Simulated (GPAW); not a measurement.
# SnS2 (Berndtite-2T) (P-3m1) in GPAW: single point with PBE

Aim: the single point of SnS2 (Berndtite-2T) with PBE.

All numbers are computed with GPAW 26.7.0; they aren't measurements. Logs are shortened: lines on timing, memory, paths and dates and some standing lists are left out, and cuts for length are marked. The log counts tension as positive stress, the text compression.

## 1. Starting point

The structure is trigonal, space group P-3m1 (No. 164). The conventional cell has a = 3.639 Å, b = 3.639 Å, c = 5.868 Å, α = 90.00°, β = 90.00°, γ = 120.00°. Sn (site symmetry -3m) has 6 S at 2.56 Å as nearest neighbours. S (site symmetry 3m) has 3 Sn at 2.56 Å as nearest neighbours.

## 2. Single point, PBE

Contents of run.py:

```python
from ase.dft.bandgap import bandgap
from ase.io import read, write
from ase.units import GPa
from gpaw import GPAW, PW

atoms = read('SnS2.cif')

calc = GPAW(mode=PW(500),
            xc='PBE',
            kpts={'size': (7, 7, 4), 'gamma': True},
            occupations={'name': 'fermi-dirac', 'width': 0.05},
            nbands=24,
            convergence={'density': 1e-05, 'energy': 1e-05},
            maxiter=80,
            txt='gpaw.txt')
atoms.calc = calc
energy = atoms.get_potential_energy()
forces = atoms.get_forces()
stress = atoms.get_stress()
calc.write('gs.gpw')
write('result.traj', atoms)
print(f'Energy: {energy:.6f} eV')
print('Forces (eV/A):')
print(forces.round(4))
print('Stress (GPa):', (stress / GPa).round(3))
print('Fermi level:', round(calc.get_fermi_level(), 4), 'eV')
print(f'Gap: {bandgap(calc)[0]:.4f} eV, direct: {bandgap(calc, direct=True)[0]:.4f} eV')
```

Contents of SnS2.cif:

```cif
data_SnS2
_cell_length_a 3.63900000
_cell_length_b 3.63900000
_cell_length_c 5.86800000
_cell_angle_alpha 90.00000000
_cell_angle_beta 90.00000000
_cell_angle_gamma 120.00000000
_space_group_name_H-M_alt 'P-3m1'
_space_group_name_Hall '-P 3 2"'
_space_group_IT_number 164
loop_
_space_group_symop_operation_xyz
'x,y,z'
'-x,-y,-z'
'-y,x-y,z'
'y,-x+y,-z'
'-x+y,-x,z'
'x-y,x,-z'
'y,x,-z'
'-y,-x,z'
'x-y,-y,-z'
'-x+y,y,z'
'-x,-x+y,-z'
'x,x-y,z'
loop_
_atom_site_label
_atom_site_type_symbol
_atom_site_symmetry_multiplicity
_atom_site_Wyckoff_symbol
_atom_site_fract_x
_atom_site_fract_y
_atom_site_fract_z
_atom_site_occupancy
Sn1 Sn 1 a 0.0000000000 0.0000000000 0.0000000000 1
S1 S 2 d 0.6666666667 0.3333333333 0.7500000000 1
```

Potentials or basis: GPAW PAW data sets (gpaw-data 1.2.1), pw.

The run is started by

```console
> OMP_NUM_THREADS=1 python run.py
```

gpaw.txt:

```text
__  _  _
 | _ |_)|_||  |
 |__||  | ||/\| - 26.7.0

Input parameters:
  mode=PW(ecut=500.0),
  convergence={'density': 1e-05, 'energy': 1e-05},
  kpts=MonkhorstPack(size=(7, 7, 4), gamma=True),
  maxiter=80,
  nbands=24,
  occupations=Occupations(name='fermi-dirac', width=0.05),
  xc=XC(name='PBE')

Diagonalizing LCAO Hamiltonian
Converting LCAO to pw mode

            S

         S

       Sn

Atoms  # Å, Bohr magnetons
|   | symbol |         x |        y |        z |    initial magnetic moments |
|---|--------|-----------|----------|----------|-----------------------------|
| 0 |     Sn |  0.000000 | 0.000000 | 0.000000 | ( 0.0000,  0.0000,  0.0000) |
| 1 |      S |  1.819500 | 1.050489 | 4.401000 | ( 0.0000,  0.0000,  0.0000) |
| 2 |      S | -0.000000 | 2.100978 | 1.467000 | ( 0.0000,  0.0000,  0.0000) |

Unit cell  # Å
| periodic |         x |        y |        z |  lengths |     angles |
|----------|-----------|----------|----------|----------|------------|
|      yes |  3.639000 | 0.000000 | 0.000000 | 3.639000 |  90.000000 |
|      yes | -1.819500 | 3.151466 | 0.000000 | 3.639000 |  90.000000 |
|      yes |  0.000000 | 0.000000 | 5.868000 | 5.868000 | 120.000000 |

Number of symmetries: 12
Symmetry operations  # r_c * U_cc + t_c -> r_c
|    | kind |            matrix            |
|----|------|------------------------------|
|  0 |  σ   |  1, 1, 0,  0,-1, 0,  0, 0, 1 |
|  1 |  S6  |  1, 1, 0, -1, 0, 0,  0, 0,-1 |
|  2 |  E   |  1, 0, 0,  0, 1, 0,  0, 0, 1 |
|  3 |  C2  |  1, 0, 0, -1,-1, 0,  0, 0,-1 |
|  4 |  C2  |  0, 1, 0,  1, 0, 0,  0, 0,-1 |
|  5 |  C3  |  0, 1, 0, -1,-1, 0,  0, 0, 1 |
|  6 |  S6  |  0,-1, 0,  1, 1, 0,  0, 0,-1 |
|  7 |  σ   |  0,-1, 0, -1, 0, 0,  0, 0, 1 |
|  8 |  σ   | -1, 0, 0,  1, 1, 0,  0, 0, 1 |
|  9 |  i   | -1, 0, 0,  0,-1, 0,  0, 0,-1 |
| 10 |  C3  | -1,-1, 0,  1, 0, 0,  0, 0, 1 |
| 11 |  C2  | -1,-1, 0,  0, 1, 0,  0, 0,-1 |

BZ-sampling:
  Number of BZ points: 196
  Number of IBZ points: 28

  Monkhorst-Pack size: [7, 7, 4]
  Monkhorst-Pack shift: [0.0, 0.0, 0.125]

K-points  # in reciprocal-cell coordinates
|     |                                coordinates |     weight |
|-----|--------------------------------------------|------------|
|   0 | (  0.00000000,   0.00000000,   0.00000000) | 0.00510204 |
|   1 | (  0.00000000,   0.00000000,   0.25000000) | 0.01020408 |
|   2 | (  0.00000000,   0.00000000,   0.50000000) | 0.00510204 |
|   3 | (  0.14285714,   0.00000000,  -0.25000000) | 0.03061224 |
|   4 | (  0.14285714,   0.00000000,   0.00000000) | 0.03061224 |
|   5 | (  0.14285714,   0.00000000,   0.25000000) | 0.03061224 |
|   6 | (  0.14285714,   0.00000000,   0.50000000) | 0.03061224 |
|   7 | (  0.28571429,  -0.14285714,   0.00000000) | 0.03061224 |
|   8 | (  0.28571429,  -0.14285714,   0.25000000) | 0.06122449 |
|   9 | (  0.28571429,  -0.14285714,   0.50000000) | 0.03061224 |
| ... |                                            |            |
|  27 | (  0.42857143,   0.42857143,   0.50000000) | 0.03061224 |

Plane wave coefficients: 1737
Cutoff: 500.0 eV

Spin-components: 1 (collinear spins)
Bands:           24
Projectors:      16
Spin-degeneracy: 2
Datatype:        complex128

Density:
  Valence electrons: 26.0
  Components: 1
  Grid points: [20 20 32]
  Charge: 0.0  # |e|

Potential:
  Grid points: [20 20 32]

species:
  Sn:
    name:    Tin
    Z:       50.0
    valence: 14
    core:    36
    charge:  0.0  # [|e|]
    compensation charges:
      type: gauss
      rc: 0.38  # [Å]
      lmax: 2
    cutoffs:
      filter: 2.23  # [Å]
      core: 2.35  # [Å]
    projectors
    | kind |    occ | energy [eV] | rcut [Å] |
    |------|--------|-------------|----------|
    |   5s |  2.000 |     -10.538 |    1.201 |
    |   5p |  2.000 |      -3.696 |    1.270 |
    |   4d | 10.000 |     -25.845 |    1.185 |
    |    s |        |      16.674 |    1.201 |
    |    p |        |      23.515 |    1.270 |
    |    d |        |       1.367 |    1.185 |

    Using partial waves for Sn as LCAO basis

  S:
    name:    Sulfur
    Z:       16.0
    valence: 6
    core:    10
    charge:  0.0  # [|e|]
    compensation charges:
      type: gauss
      rc: 0.24  # [Å]
      lmax: 2
    cutoffs:
      filter: 1.77  # [Å]
      core: 1.66  # [Å]
    projectors
    | kind |    occ | energy [eV] | rcut [Å] |
    |------|--------|-------------|----------|
    |   3s |  2.000 |     -17.254 |    0.974 |
    |   3p |  4.000 |      -7.008 |    0.979 |
    |    s |        |       9.957 |    0.974 |
    |    p |        |      20.203 |    0.979 |
    |    d |        |       0.000 |    0.900 |

    Using partial waves for S as LCAO basis

Reference energy: -189725.933102  # eV

eigensolver:
  PPCG
  Converge bands: occupied
  niter=2

density mixing:
  MSR1-Mixer
  Pratt-step length: 0.05
  Maximum mixing coefficient: 0.75
  Old densities: 10
  SVD Regularization: 0.005
  Good broyden scale: 1.0
  Trust region scale: 1.0
  Backstep threshold: 4.0
  History deletion threshold: 6.0
  Fourier metric: weight=20.0, sigma=0.015

occupation numbers:
  Fermi-Dirac:
    width: 0.0500  # eV

poisson solver:
  ecut: 4000.0  # eV

xc functional:
  name: PBE with 2 nearest neighbor stencil

convergence criteria:
- Maximum integral of absolute [dens]ity change: 1e-05 electrons / valence electron
- Maximum [total energy] change in last 3 cyles: 1e-05 eV / valence electron
- Maximum integral of absolute [eigenst]ate change: 4e-08 eV^2 / valence electron
maximum number of iterations: 80

SCF iterations
|iter     | |      energy | eigst |  dens |
|---------|-|-------------|-------|-------|
|iter:   1| |  -13.773317 | +0.11 |       |
|iter:   2| |  -13.681399 | -1.80 | -1.14 |
|iter:   3| |  -13.356492 | -1.63 | -1.18 |
|iter:   4| |  -13.326176 | -2.46 | -1.64 |
|iter:   5| |  -13.325930 | -3.96 | -2.03 |
|iter:   6| |  -13.325803 | -4.03 | -2.33 |
|iter:   7| |  -13.325811c| -5.71 | -3.37 |
|iter:   8| |  -13.325813c| -6.83 | -3.90 |
|iter:   9| |  -13.325814c| -7.90c| -4.52 |
|iter:  10| |  -13.325814c| -8.49c| -5.37c|

Converged in 10 steps
Energy contributions relative to reference atoms: (reference = -189725.933102)

Energy contributions:
  Kinetic:          24.294280
  Coulomb:         -21.885948
  Zero:              0.052282
  External:          0.000000
  Xc:              -15.786429
  Entropy:          -0.000000
  Spinorbit:         0.000000
  ----------------------------
  Free energy:     -13.325814
  Extrapolated:    -13.325814

dipole moment: (-6.043544, -10.467725, -19.490803)  # |e|*Ang

Fermi level: 5.522
Eigenvalues  # (at kpt = [0.000, 0.000, 0.000])
| band index |      eig [eV] | occ [0-2] |
|------------|---------------|-----------|
|          0 |       -16.175 |     2.000 |
|        ... |               |           |
|          5 |        -9.092 |     2.000 |
|          6 |        -7.007 |     2.000 |
|          7 |        -0.871 |     2.000 |
|          8 |         4.124 |     2.000 |
|          9 |         4.124 |     2.000 |
|         10 |         4.408 |     2.000 |
[... 8 lines left out ...]
|         19 |        14.253 |     0.000 |
|         20 |        15.475 |     0.000 |
|        ... |               |           |
|         23 |        16.431 |     0.000 |

Gap: 1.469 eV
Transition (v -> c):
  (s=0, k=0, n=12, [0.00, 0.00, 0.00]) -> (s=0, k=18, n=13, [0.43, 0.00, -0.25])
Direct/indirect transitions are different
Direct gap: 1.939 eV
Transition at: (s=0, k=18, n=12, [0.43, 0.00, -0.25])

Forces  # eV/Ang
|        x |        y |        z |
|----------|----------|----------|
| -0.00000 | -0.00000 |  0.00000 |  # Sn   0
|  0.00000 |  0.00000 | -0.21646 |  # S    1
| -0.00000 | -0.00000 |  0.21646 |  # S    2

Stress tensor  # eV/Ang^3
|         x |         y |         z |
|-----------|-----------|-----------|
| -0.024037 |  0.000000 |  0.000000 |
|  0.000000 | -0.024037 |  0.000000 |
|  0.000000 |  0.000000 | -0.021761 |

# Writing to gs.gpw (mode='')
```

stdout:

```text
Energy: -13.325814 eV
Forces (eV/A):
[[-0.     -0.      0.    ]
 [ 0.      0.     -0.2165]
 [-0.     -0.      0.2165]]
Stress (GPa): [-3.851 -3.851 -3.486  0.     0.     0.   ]
Fermi level: 5.5218 eV
Gap: 1.4686 eV, direct: 1.9394 eV
```

Run time: 18 s. Hardware: 1 thread of Arm Neoverse V1, shared host; peak memory 0.16 GiB.

Results:

| Quantity | Value |
| --- | --- |
| Free energy | -13.3258 eV |
| Pressure | 3.7 GPa |
| Largest force | 0.216 eV/Å |
| Band gap on the k mesh | 1.47 eV, indirect (least direct gap 1.94 eV) |

Forces on the atoms (eV/Å):
```
Sn   0.000  0.000  0.000
S    0.000  0.000 -0.216
S    0.000  0.000  0.216
```

Levels at points of the mesh, in eV from the valence-band top:
```
           k point  band 9  band 10  band 11  band 12  band 13  band 14  band 15  band 16  band 17  band 18
(0.00, 0.00, 0.00)   -0.66    -0.66    -0.38    -0.38     0.00     1.98     3.64     5.43     5.43     8.90
(0.00, 0.00, 0.50)   -1.95    -0.75    -0.75    -0.24    -0.24     3.14     3.73     5.17     5.17     8.76
```

Caveat: the cutoff is short for stress and forces, so pressures can be off by a GPa or more; spin-orbit coupling is left out, which moves the levels of the heavy elements; an odd mesh through Γ misses points on the zone boundary, where band edges often lie; this functional lacks dispersion, which binds the layers, so the pressure and a relaxed spacing across them are unreliable.
